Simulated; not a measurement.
**CdIn2Te4 from LDA upwards**

The starting cell is an entry of the Crystallography Open Database (1955):

```
Cd In Te
1.0
    -3.10250    3.10250    6.20050
     3.10250   -3.10250    6.20050
     3.10250    3.10250   -6.20050
Cd In Te
1 2 4
Direct
  0.00000 0.00000 0.00000
  0.50000 0.50000 0.00000
  0.75000 0.25000 0.50000
  0.37000 0.39000 0.50000
  0.61000 0.11000 0.98000
  0.89000 0.87000 0.50000
  0.13000 0.63000 0.02000
```

Atoms and cell were relaxed at zero pressure with plane-wave PAW DFT (one set of PAW datasets, made under PBE, for all functionals; 420 eV, r2SCAN 500 eV; 6×6×6 Γ-centred mesh, fermi-dirac occupations of width 0.020 eV; no spin polarisation, no spin-orbit coupling, no dispersion correction), keeping the symmetry (I-4, No. 82).

Q: Which functional gives the smallest cell, and how wide is the spread?

A: The relaxed conventional cells:

```tsv
functional	a (Å)	c (Å)	volume (Å³/atom)	formation energy (eV/atom)
LDA	6.151	12.285	33.20	-0.314
PBEsol	6.237	12.409	34.48	-0.323
PBE	6.406	12.711	37.26	-0.385
r2SCAN	6.364	12.574	36.38	-0.512
the entry	6.205	12.401	34.10	–
```

LDA gives the smallest volume and PBE the largest, 12.2 % more, the usual order, since LDA overbinds and PBE's gradient terms loosen the lattice. Against the entry's volume: LDA -2.6 %, PBEsol +1.1 %, PBE +9.3 %, r2SCAN +6.7 %. No verdict is drawn from this: the entry is old or was flagged in a check, so the entry may be off as well as the functionals. The formation energies span 0.20 eV an atom, lowest under r2SCAN.

Caveats: each relaxation keeps the start's symmetry, so a distorted cell may lie lower; computed cells are at 0 K with fixed nuclei, while the entry holds thermal expansion, often some tenths of a per cent in volume and more in soft crystals; no spin-orbit coupling, which moves formation energies of heavy elements; the relaxed cell lies far from the entry, by an error of the functional or of the entry; formation energies are at zero smearing against the elements' usual phases under the same functional, gases as free molecules, uncorrected.

Run times: 5 timed runs behind this (inputs of 7 atoms) took 2 to 4.5 min of wall time each (median 2.2 min), on 2 threads of Intel Xeon Platinum 8375C (Ice Lake). Launch command: `dft run input.yaml --threads 2 --pin off --max-ram 5632MiB --backend cpu --events-out ev --progress --plain --runs-dir out`. The hosts were shared, and the program was a development build.
